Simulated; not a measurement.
**A bilayer of two TaS₂ sheets: a line through an energy map**

Computed with an electronic-structure code (DFT PBE+D3(BJ), scalar-relativistic, plane waves, PAW, unless a step's input says otherwise).

## Step 1: Starting point

The structure is trigonal, space group P-3m1 (No. 164). Conventional cell: a = 3.344 Å, b = 3.344 Å, c = 23.670 Å, α = 90.00°, β = 90.00°, γ = 120.00°. S (site symmetry 3m) is surrounded by 3 Ta at 2.47 Å. Ta (site symmetry 3m) has 6 S at 2.47 Å as nearest neighbours.

Coordinates:

```cif
data_structure
_symmetry_space_group_name_H-M 'P 1'
_symmetry_Int_Tables_number 1
_cell_length_a 3.3435
_cell_length_b 3.3435
_cell_length_c 23.6702
_cell_angle_alpha 90.000
_cell_angle_beta 90.000
_cell_angle_gamma 120.000
_cell_volume 229.16
loop_
_atom_site_label
_atom_site_type_symbol
_atom_site_fract_x
_atom_site_fract_y
_atom_site_fract_z
_atom_site_occupancy
S1 S 0.66667 0.33333 0.19011 1
Ta1 Ta 0.00000 0.00000 0.25528 1
S2 S 0.33333 0.66667 0.32045 1
S3 S 0.33333 0.66667 0.47845 1
Ta2 Ta 0.66667 0.33333 0.54362 1
S4 S 0.00000 0.00000 0.60879 1
```

This is the start of the line's first point, built on a substrate relaxed beforehand with the same method.

## Step 2: Plan of the line

Atoms count from 1 in the order of the input.

The upper layer of a bilayer is slid along a line and lifted, both layers rigid.

- 9 values from 0.00 to 5.15 Å, periodic
- distance between the facing planes of atoms: 6 values from 2.94 to 4.74 Å

Nothing else is relaxed. Energies count from the two layers apart. Points are written as (first, second).

## Step 3: Point (0.00 Å, 3.74 Å)

The cell repeats along c, and a dipole correction in the vacuum removes the field between the copies.

Input file input.yaml:

```yaml
crystal:
  lattice:
    - [3.3435339237, 0.0, 0.0]
    - [-1.6717669619, 2.8955853164, 0.0]
    - [0.0, 0.0, 23.6702361997]
  atoms:
    - { symbol: S, position: [0.6666666667, 0.3333333333, 0.1901121713] }
    - { symbol: Ta, position: [0.0, 0.0, 0.2552808936] }
    - { symbol: S, position: [0.3333333333, 0.6666666667, 0.320449616] }
    - { symbol: S, position: [0.3333333333, 0.6666666667, 0.4784539539] }
    - { symbol: Ta, position: [-0.3333333333, 0.3333333333, 0.5436226762] }
    - { symbol: S, position: [0.0, 1.0, 0.6087913985] }
basis:
  ecutwfc: 420
kpoints:
  mp_grid: { grid: [12, 12, 1] }
hamiltonian:
  xc: pbe
  dispersion: d3bj
scf:
  occupations: { method: gaussian, width: 0.1 }
output:
  forces: true
  eigenvalues: true
efield:
  axis: 3
  dipole_correction: true
  ramp_width: 0.04
```

Run with:

```bash
dft run input.yaml --threads 1 --pin off --max-ram 3072MiB --backend cpu --events-out ev --progress --plain --runs-dir out
```

Q: Estimate wall time and peak memory on 1 thread of Intel Xeon 6975P-C (Granite Rapids), shared host.

About 4.9 s, with a peak of 0.5 GiB.
